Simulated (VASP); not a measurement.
Here is a VASP 6.6.1 calculation.

The input INCAR:

```
  ALGO = Normal
  EDIFF = 1E-7
  EDIFFG = -0.01
  ENCUT = 600
  IBRION = 2
  ISIF = 3
  ISMEAR = -1
  ISPIN = 2
  IVDW = 12
  LASPH = True
  LCHARG = False
  LMAXMIX = 6
  LMIXTAU = True
  LORBIT = 11
  LREAL = False
  LWAVE = False
  MAGMOM = 3 0
  METAGGA = R2SCAN
  NELM = 100
  NSW = 40
  PREC = Accurate
  SIGMA = 0.05
  VDW_A1 = 0.49484001
  VDW_A2 = 5.73083694
  VDW_S6 = 1.0
  VDW_S8 = 0.78981345
```

The input KPOINTS:

```
k-points
0
Gamma
  7 7 7
```

File POSCAR:

```
NdN
1.0
    0.0000000000      2.5660000000      2.5660000000
    2.5660000000      0.0000000000      2.5660000000
    2.5660000000      2.5660000000      0.0000000000
Nd N
1 1
Direct
    0.5000000000      0.5000000000      0.5000000000
    0.0000000000      0.0000000000      0.0000000000
```

Potentials or basis: VASP PAW PBE potentials, release 64 (Nd, N).

Run with:

```console
$ cat potpaw_PBE.64/Nd/POTCAR potpaw_PBE.64/N/POTCAR > POTCAR
$ mpirun -np 1 vasp_std > vasp.out
```

Task: What does it give for the net moment?

Result: 3.00 μB per cell.

Task: Estimate the relaxed volume.

Result: 16.51 Å³/atom.

Final structure:
```
Nd N
1.0
     0.00000    2.54644    2.54644
     2.54644    0.00000    2.54644
     2.54644    2.54644    0.00000
Nd N
1 1
Direct
  0.50000 0.50000 0.50000
  0.00000 0.00000 0.00000
```

Caveat: the magnetic or orbital state may not be the lowest; the PAW data sets were made with another functional, which shifts forces and pressure a little; without U or exact exchange the f levels are misplaced, which can close gaps and shift moments and volumes; pairwise dispersion overbinds metals, which lowers pressure and volume. The state reached can hang on the start; a lower one may exist.

The r2SCAN+D3(BJ) cell relaxation behind this (2 atoms in its input) took 18 min of wall time on one MPI rank of Intel Xeon Platinum 8259CL (Skylake/Cascade Lake). The host was shared, so the time is rough.
